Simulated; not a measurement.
Crystal: LaTe.

```
La Te
1.0
     0.00000    3.21800    3.21800
     3.21800    0.00000    3.21800
     3.21800    3.21800    0.00000
La Te
1 1
Direct
  0.00000 0.00000 0.00000
  0.50000 0.50000 0.50000
```

* Program: an electronic-structure code
* Task: relaxation of cell and atoms
* Functional: RPBE
* Dispersion: D3(BJ)
* Potentials or basis: all-electron LAPW, scalar-relativistic
* Basis error allowed: 0.001 eV/atom
* k mesh: 7 × 7 × 7
* Occupations: fermi-dirac, width 0.05 eV
* Spin: no spin polarisation

At the start: volume 33.32 Å³/atom.

Problem. How do energy, volume and symmetry change on relaxing?

Solution. Over 7 steps the energy falls by 452.9 meV/atom and the volume is 26.03 Å³/atom (-21.9 %); space group Fm-3m (No. 225, to 0.05 Å).

The path:
| step | energy change (eV) | largest force (eV/Å) | volume (Å³) |
| --- | --- | --- | --- |
| 1 | 0.0000 | 0.0000 | 66.65 |
| 2 | -0.7490 | 0.0000 | 57.37 |
| 3 | -0.8441 | 0.0000 | 49.16 |
| 4 | -0.9043 | 0.0000 | 52.55 |
| 5 | -0.9058 | 0.0000 | 52.11 |
| 6 | -0.9058 | 0.0000 | 52.07 |
| 7 | -0.9058 | 0.0000 | 52.07 |

Final structure:
```cif
data_structure
_symmetry_space_group_name_H-M 'P 1'
_symmetry_Int_Tables_number 1
_cell_length_a 4.1914
_cell_length_b 4.1914
_cell_length_c 4.1914
_cell_angle_alpha 60.000
_cell_angle_beta 60.000
_cell_angle_gamma 60.000
_cell_volume 52.07
loop_
_atom_site_label
_atom_site_type_symbol
_atom_site_fract_x
_atom_site_fract_y
_atom_site_fract_z
_atom_site_occupancy
La1 La 0.00000 0.00000 0.00000 1
Te1 Te 0.50000 0.50000 0.50000 1
```

Caveat: the volume moved by over 15 %; the volume moved by -22 % from the deposited cell, more than functionals usually miss.

The RPBE+D3(BJ) cell relaxation behind this (2 atoms in its input) needed 13 s of wall time on 2 threads of Intel Xeon Platinum 8488C (Sapphire Rapids), with a peak memory of 0.35 GiB. Launch command: `dft run input.yaml --threads 2 --pin off --max-ram 6144MiB --backend cpu --events-out ev --progress --plain --runs-dir out`. The host was shared, so the time is rough. The program was a development build.
